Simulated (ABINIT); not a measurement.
# ZrO2 (P4_2/nmc) in ABINIT: a series of runs

Aim: see how the results for ZrO2 move with the level of theory and the settings. Levels: LDA-PZ, WC. Tasks: band structure.

Program: ABINIT 10.8.3 (patched build). These are calculated values, not measurements. Logs are shortened: lines on timing, memory, paths and dates and some standing lists are left out, and cuts for length are marked. The log counts tension as positive stress, the text compression.

## 1. Starting point

It takes space group P4_2/nmc (No. 137, tetragonal). Conventional cell: a = 3.596 Å, b = 3.596 Å, c = 5.177 Å, α = 90.00°, β = 90.00°, γ = 90.00°. Zr (site symmetry -4m2) is surrounded by 8 O at 2.08 to 2.37 Å. O (site symmetry 2mm) is surrounded by 4 Zr at 2.08 to 2.37 Å.

## 2. Band structure, LDA-PZ

Input file run.abi:

```
ndtset 2

pp_dirpath "./"
pseudos "Zr.LDA_PW-JTH.xml, O.LDA_PW-JTH.xml"

acell 6.7956441168 6.7956441168 9.7831121472
rprim
     1.0000000000     0.0000000000     0.0000000000
     0.0000000000     1.0000000000     0.0000000000
     0.0000000000     0.0000000000     1.0000000000
ntypat 2
znucl 40 8
natom 6
typat 1 1 2 2 2 2
xred
     0.5000000000     0.5000000000     0.5000000000
     0.0000000000     0.0000000000     0.0000000000
     0.5000000000     0.0000000000     0.7970000000
     0.5000000000     0.0000000000     0.2970000000
     0.0000000000     0.5000000000     0.7030000000
     0.0000000000     0.5000000000     0.2030000000

ecut 23.0
pawecutdg 45.0

ixc 2

occopt 3
tsmear 0.00183747

nstep 100

iomode 3
prtwf 0
prteig 0
prtebands 0
enunit 1
prtden1 1

kptopt1 1
ngkpt1 7 7 5
nshiftk1 1
shiftk1 0.0 0.0 0.0
nband1 29
tolvrs1 1.0e-9

iscf2 -2
getden2 1
nband2 33
nbdbuf2 2
tolwfr2 1.0e-12
kptopt2 -7
ndivsm2 8
prteig2 1
prtvol2 -3
kptbounds2
     0.0000000000     0.0000000000     0.0000000000
     0.0000000000     0.5000000000     0.0000000000
     0.5000000000     0.5000000000     0.0000000000
     0.0000000000     0.0000000000     0.0000000000
     0.0000000000     0.0000000000     0.5000000000
     0.0000000000     0.5000000000     0.5000000000
     0.5000000000     0.5000000000     0.5000000000
     0.0000000000     0.0000000000     0.5000000000
```

Potentials or basis: JTH PAW LDA v2.0.

Launch:

```
$ abinit run.abi > log 2>&1
```

run.abo:

```text
.Version 10.8.3 of ABINIT
 DATASET    1 : space group P4_2/n m c (#137); Bravais tP (primitive tetrag.)
================================================================================
 Values of the parameters that define the memory need for DATASET  1.
     intxc =       0    ionmov =       0      iscf =      17    lmnmax =      18
     lnmax =       6     mgfft =      45  mpssoang =       3    mqgrid =    3001
     natom =       6  nloc_mem =       2    nspden =       1   nspinor =       1
    nsppol =       1      nsym =      16    n1xccc =       1    ntypat =       2
    occopt =       3   xclevel =       1
       mpw =        2396          nfft =       40500          nkpt =          30
 PAW method is used; the additional fine FFT grid is defined by:
   mgfftf=        60    nfftf =    121500
================================================================================
================================================================================

 DATASET    2 : space group P4_2/n m c (#137); Bravais tP (primitive tetrag.)
================================================================================
 Values of the parameters that define the memory need for DATASET  2.
     intxc =       0    ionmov =       0      iscf =      -2    lmnmax =      18
     lnmax =       6     mgfft =      45  mpssoang =       3    mqgrid =    3001
     natom =       6  nloc_mem =       2    nspden =       1   nspinor =       1
    nsppol =       1      nsym =      16    n1xccc =       1    ntypat =       2
    occopt =       3   xclevel =       1
       mpw =        2411          nfft =       40500          nkpt =          89
 PAW method is used; the additional fine FFT grid is defined by:
   mgfftf=        60    nfftf =    121500
================================================================================
================================================================================

--------------------------------------------------------------------------------
------------- Echo of variables that govern the present computation ------------
--------------------------------------------------------------------------------
 -outvars: echo values of preprocessed input variables --------
            acell      6.7956441168E+00  6.7956441168E+00  9.7831121472E+00 Bohr
              amu      9.12240000E+01  1.59994000E+01
             ecut      2.30000000E+01 Hartree
           enunit           1
           getden1          0
           getden2          1
             iscf1         17
             iscf2         -2
              ixc           2
           jdtset        1    2
           kptopt1          1
           kptopt2         -7
         kptrlatt        7    0    0      0    7    0      0    0    5
          kptrlen1     4.75695088E+01
          kptrlen2     3.00000000E+01
            natom           6
            nband1         29
            nband2         33
           nbdbuf1          0
           nbdbuf2          2
           ndtset           2
           ndivsm1          0
           ndivsm2          8
            ngfft          30      30      45
          ngfftdg          45      45      60
             nkpt1         30
             nkpt2         89
            nstep         100
             nsym          16
           ntypat           2
           occopt           3
        pawecutdg      4.50000000E+01 Hartree
        prtebands           0
           prteig1          0
           prteig2          1
           prtvol1          0
           prtvol2         -3
            prtwf           0
           shiftk1     0.00000000E+00  0.00000000E+00  0.00000000E+00
           shiftk2     5.00000000E-01  5.00000000E-01  5.00000000E-01
          spgroup         137
           tolvrs1     1.00000000E-09
           tolvrs2     0.00000000E+00
           tolwfr1     0.00000000E+00
           tolwfr2     1.00000000E-12
           tsmear      1.83747000E-03 Hartree
            typat      1  1  2  2  2  2
           useylm           1
           xangst      1.7980499988E+00  1.7980499988E+00  2.5884999982E+00
[... 1349 lines left out ...]
  6.71E-13  5.45E-13  3.97E-13  9.35E-13  7.33E-13  3.92E-13  4.30E-13  1.64E-13
  2.49E-13  1.41E-13  2.53E-13  6.77E-13  6.20E-13  4.99E-13  6.23E-13  8.95E-13
  9.31E-13  8.69E-13  5.60E-13  6.75E-13  3.58E-13  2.05E-13  3.53E-13  6.69E-13
  5.04E-13  5.84E-13  7.42E-13  6.07E-13  4.80E-13  9.07E-13  8.81E-13  9.51E-13
  9.79E-13
 -1.4442E+00 -1.4442E+00 -6.4866E-01 -6.4866E-01 -6.3740E-01 -6.3740E-01
 -6.3710E-01 -6.3710E-01 -3.1251E-01 -3.1251E-01 -2.8206E-01 -2.8205E-01
  1.4479E-01  1.4479E-01  1.5100E-01  1.5100E-01  1.7201E-01  1.7201E-01
  1.9117E-01  1.9117E-01  2.7198E-01  2.7198E-01  2.8885E-01  2.8885E-01
  4.5515E-01  4.5515E-01  4.7605E-01  4.7605E-01  5.9830E-01  5.9830E-01
  6.0477E-01  6.0477E-01  6.1118E-01

--- !ResultsGS
iteration_state: {dtset: 2, }
comment   : Summary of ground state results
lattice_vectors:
- [  6.7956441,   0.0000000,   0.0000000, ]
- [  0.0000000,   6.7956441,   0.0000000, ]
- [  0.0000000,   0.0000000,   9.7831121, ]
lattice_lengths: [   6.79564,    6.79564,    9.78311, ]
lattice_angles: [ 90.000,  90.000,  90.000, ] # degrees, (23, 13, 12)
lattice_volume:   4.5179174E+02
convergence: {deltae:  0.000E+00, res2:  0.000E+00, residm:  9.987E-13, diffor:  0.000E+00, }
etotal    :  -1.60413430E+02
entropy   :   0.00000000E+00
fermie    :   3.71744384E-01
cartesian_stress_tensor: null
pressure_GPa: null
xred      :
- [  5.0000E-01,   5.0000E-01,   5.0000E-01, Zr]
- [  0.0000E+00,   0.0000E+00,   0.0000E+00, Zr]
- [  5.0000E-01,   0.0000E+00,   7.9700E-01,  O]
- [  5.0000E-01,   0.0000E+00,   2.9700E-01,  O]
- [  0.0000E+00,   5.0000E-01,   7.0300E-01,  O]
- [  0.0000E+00,   5.0000E-01,   2.0300E-01,  O]
cartesian_forces: null
force_length_stats: {min: null, max: null, mean: null, }
...

 Integrated electronic density in atomic spheres:
 ------------------------------------------------
 Atom  Sphere_radius  Integrated_density
    1        2.22030          8.92443781
    2        2.22030          8.91867439
    3        1.41465          4.59115944
    4        1.41465          4.59280822
    5        1.41465          4.59280822
    6        1.41465          4.59115944

================================================================================

 ----iterations are completed or convergence reached----

 Mean square residual over all n,k,spin=   51.822E-14; max=  99.869E-14
 reduced coordinates (array xred) for    6 atoms
       0.500000000000      0.500000000000      0.500000000000
       0.000000000000      0.000000000000      0.000000000000
       0.500000000000      0.000000000000      0.797000000000
       0.500000000000      0.000000000000      0.297000000000
       0.000000000000      0.500000000000      0.703000000000
       0.000000000000      0.500000000000      0.203000000000

 cartesian coordinates (angstrom) at end:
    1      1.79804999878898     1.79804999878898     2.58849999824721
    2      0.00000000000000     0.00000000000000     0.00000000000000
    3      1.79804999878898     0.00000000000000     4.12606899720605
    4      1.79804999878898     0.00000000000000     1.53756899895884
    5      0.00000000000000     1.79804999878898     3.63943099753558
    6      0.00000000000000     1.79804999878898     1.05093099928837
 length scales=  6.795644116800  6.795644116800  9.783112147200 bohr
              =  3.596099997578  3.596099997578  5.176999996494 angstroms
 Eigenvalues (   eV  ) for nkpt=  89  k points:
 kpt#   1, nband= 33, wtk=  1.00000, kpt=  0.0000  0.0000  0.0000 (reduced coord)
 -39.32736  -39.27004  -17.96840  -17.42042  -17.42042  -17.28333  -17.25939  -17.25939
  -9.45447   -8.15895   -7.45531   -7.12481    2.78657    3.16373    3.31385    3.31385
   5.39872    5.39872    6.61832    6.61832    7.32976    7.76899    7.76899    7.78372
  11.79764   12.28569   12.93408   13.09910   14.50980   14.64593   15.89532   15.89532
  17.63065
 kpt#   2, nband= 33, wtk=  1.00000, kpt=  0.0000  0.0417  0.0000 (reduced coord)
 -39.32683  -39.26999  -17.96440  -17.42859  -17.41941  -17.28400  -17.26862  -17.25978
  -9.43669   -8.15089   -7.45913   -7.13301    2.77179    3.17208    3.32545    3.37612
   5.37470    5.39795    6.60122    6.61464    7.32252    7.73110    7.75967    7.78837
  11.83264   12.30157   12.92650   13.10076   14.51751   14.68967   15.85824   15.89868
  17.59501
 kpt#   3, nband= 33, wtk=  1.00000, kpt=  0.0000  0.0833  0.0000 (reduced coord)
 -39.32523  -39.26986  -17.95250  -17.45196  -17.41645  -17.29557  -17.28657  -17.26085
  -9.38444   -8.12784   -7.47027   -7.15687    2.75147    3.19651    3.36019    3.53717
   5.30636    5.39605    6.55056    6.60088    7.29959    7.62336    7.73794    7.80121
  11.93177   12.34446   12.90265   13.10570   14.54232   14.81485   15.75551   15.90891
[... 503 lines left out ...]
  12.42753   12.42755   12.95847   12.95852   15.85649   15.85652   16.36908   16.36911
  16.80266
 kpt#  88, nband= 33, wtk=  1.00000, kpt=  0.0313  0.0313  0.5000 (reduced coord)
 -39.29846  -39.29837  -17.65412  -17.65405  -17.34835  -17.34834  -17.33613  -17.33612
  -8.49612   -8.49611   -7.67396   -7.67395    3.93774    3.93775    4.09284    4.09285
   4.71430    4.71431    5.22867    5.22868    7.37778    7.37778    7.83465    7.83466
  12.39678   12.39680   12.95494   12.95500   16.10865   16.10868   16.45784   16.45787
  16.70248
 kpt#  89, nband= 33, wtk=  1.00000, kpt=  0.0000  0.0000  0.5000 (reduced coord)
 -39.29879  -39.29871  -17.65098  -17.65091  -17.34462  -17.34462  -17.33635  -17.33635
  -8.50395   -8.50394   -7.67511   -7.67511    3.93996    3.93996    4.10884    4.10884
   4.68072    4.68073    5.20197    5.20197    7.40099    7.40099    7.85997    7.85997
  12.38535   12.38537   12.95399   12.95404   16.28059   16.28059   16.45658   16.45660
  16.63113

== END DATASET(S) ==============================================================
================================================================================

 -outvars: echo values of variables after computation  --------
            acell      6.7956441168E+00  6.7956441168E+00  9.7831121472E+00 Bohr
           etotal1    -1.6041343008E+02
            fcart1    -0.0000000000E+00 -0.0000000000E+00 -1.2901594394E-30
                      -0.0000000000E+00 -0.0000000000E+00  5.1606377576E-30
                      -0.0000000000E+00 -0.0000000000E+00  1.6205765248E-03
                      -0.0000000000E+00 -0.0000000000E+00  1.6205765248E-03
                      -0.0000000000E+00 -0.0000000000E+00 -1.6205765248E-03
                      -0.0000000000E+00 -0.0000000000E+00 -1.6205765248E-03
           strten1     2.8218685131E-04  2.8218685131E-04  2.4813193385E-04
                       0.0000000000E+00  0.0000000000E+00  0.0000000000E+00
           xangst      1.7980499988E+00  1.7980499988E+00  2.5884999982E+00
                       0.0000000000E+00  0.0000000000E+00  0.0000000000E+00
                       1.7980499988E+00  0.0000000000E+00  4.1260689972E+00
                       1.7980499988E+00  0.0000000000E+00  1.5375689990E+00
                       0.0000000000E+00  1.7980499988E+00  3.6394309975E+00
                       0.0000000000E+00  1.7980499988E+00  1.0509309993E+00
             xred      5.0000000000E-01  5.0000000000E-01  5.0000000000E-01
                       0.0000000000E+00  0.0000000000E+00  0.0000000000E+00
                       5.0000000000E-01  0.0000000000E+00  7.9700000000E-01
                       5.0000000000E-01  0.0000000000E+00  2.9700000000E-01
                       0.0000000000E+00  5.0000000000E-01  7.0300000000E-01
                       0.0000000000E+00  5.0000000000E-01  2.0300000000E-01
 Calculation completed.
```

Wall time 4.1 min (1 thread of Arm Neoverse V2, shared host); peak memory 0.2 GiB.

Results:

| Item | Value |
| --- | --- |
| Free energy | -4365.0718 eV |
| Pressure | -8.0 GPa |
| Largest force | 0.083 eV/Å |
| Band gap on the k mesh | 3.90 eV, indirect (least direct gap 4.01 eV) |
| Band gap along the path | 3.90 eV, indirect (least direct gap 4.01 eV) |
| Valence electrons inside the program's atomic spheres | Zr 8.92; O 4.59 |

Forces on the atoms (eV/Å):
```
Zr   0.000  0.000  0.000
Zr   0.000  0.000  0.000
O    0.000  0.000  0.083
O    0.000  0.000  0.083
O    0.000  0.000 -0.083
O    0.000  0.000 -0.083
```

Levels at the corners of the path, in eV from the valence-band top:
```
point  band 22  band 23  band 24  band 25  band 26  band 27
    Γ    -0.13    -0.13    -0.12     3.90     4.39     5.03
    X    -1.46    -0.12    -0.12     4.33     4.33     5.30
    M    -0.87    -0.32    -0.32     5.03     5.03     5.24
    Γ    -0.13    -0.13    -0.12     3.90     4.39     5.03
    Z    -0.50    -0.04    -0.04     4.49     4.49     5.05
    R    -1.30    -0.93    -0.93     4.45     4.45     4.72
    A    -1.40    -0.04    -0.04     5.09     5.09     5.49
    Z    -0.50    -0.04    -0.04     4.49     4.49     5.05
```

## 3. Band structure, WC

Edit run.abi of step 2 so:

```diff
@@ -1,11 +1,14 @@
+# Datasets: ground state, then fixed potential
 ndtset 2
 
+# Pseudopotentials
 pp_dirpath "./"
-pseudos "Zr.LDA_PW-JTH.xml, O.LDA_PW-JTH.xml"
+pseudos "Zr.GGA_PBE-JTH.xml, O.GGA_PBE-JTH.xml"
 
-acell 6.7956441168 6.7956441168 9.7831121472
+# Structure
+acell 3*1.0 Angstrom
 rprim
-     1.0000000000     0.0000000000     0.0000000000
-     0.0000000000     1.0000000000     0.0000000000
-     0.0000000000     0.0000000000     1.0000000000
+     3.5961000000     0.0000000000     0.0000000000
+     0.0000000000     3.5961000000     0.0000000000
+     0.0000000000     0.0000000000     5.1770000000
 ntypat 2
@@ -22,2 +25,3 @@
 
+# Plane-wave basis
 ecut 23.0
@@ -25,9 +29,13 @@
 
-ixc 2
+# Exchange and correlation
+ixc 23
 
+# Bands and occupations
 occopt 3
-tsmear 0.00183747
+tsmear 0.05 eV
 
+# SCF cycle
 nstep 100
 
+# Output
 iomode 3
@@ -39,2 +47,3 @@
 
+# Dataset 1
 kptopt1 1
@@ -46,2 +55,3 @@
 
+# Dataset 2: bands along G-X-M-G-Z-R-A-Z
 iscf2 -2
@@ -52,5 +62,4 @@
 kptopt2 -7
-ndivsm2 8
+ndivsm2 6
 prteig2 1
-prtvol2 -3
 kptbounds2
```

Potentials or basis: JTH PAW PBE v2.0.

Launch:

```
$ abinit run.abi > log 2>&1
```

It took 3.5 min on 1 thread of Arm Neoverse V2, shared host; peak memory 0.2 GiB.

Results (log left out):

* Free energy: -4354.8685 eV
* Pressure: -2.2 GPa
* Largest force: 0.051 eV/Å
* Band gap on the k mesh: 3.96 eV, indirect (least direct gap 4.07 eV)
* Band gap along the path: 3.95 eV, indirect (least direct gap 4.07 eV)
* Valence electrons inside the program's atomic spheres: Zr 8.92, 8.91; O 4.61

Forces in eV/Å, atoms in the order of the input:
```
Zr   0.000  0.000  0.000
Zr   0.000  0.000  0.000
O    0.000  0.000  0.051
O    0.000  0.000  0.051
O    0.000  0.000 -0.051
O    0.000  0.000 -0.051
```

Stress tensor (GPa, compression positive):
```
-2.52  0.00  0.00
 0.00 -2.52  0.00
 0.00  0.00 -1.62
```

Levels at the corners of the path, in eV from the valence-band top:
```
point  band 22  band 23  band 24  band 25  band 26  band 27
    Γ    -0.13    -0.13    -0.12     3.95     4.45     5.08
    X    -1.46    -0.12    -0.12     4.37     4.37     5.34
    M    -0.86    -0.31    -0.31     5.07     5.07     5.29
    Γ    -0.13    -0.13    -0.12     3.95     4.45     5.08
    Z    -0.50    -0.04    -0.04     4.54     4.54     5.10
    R    -1.30    -0.92    -0.92     4.50     4.50     4.77
    A    -1.39    -0.04    -0.04     5.14     5.14     5.52
    Z    -0.50    -0.04    -0.04     4.54     4.54     5.10
```

Caveat: the PAW data sets were made with another functional, which shifts forces and pressure a little.
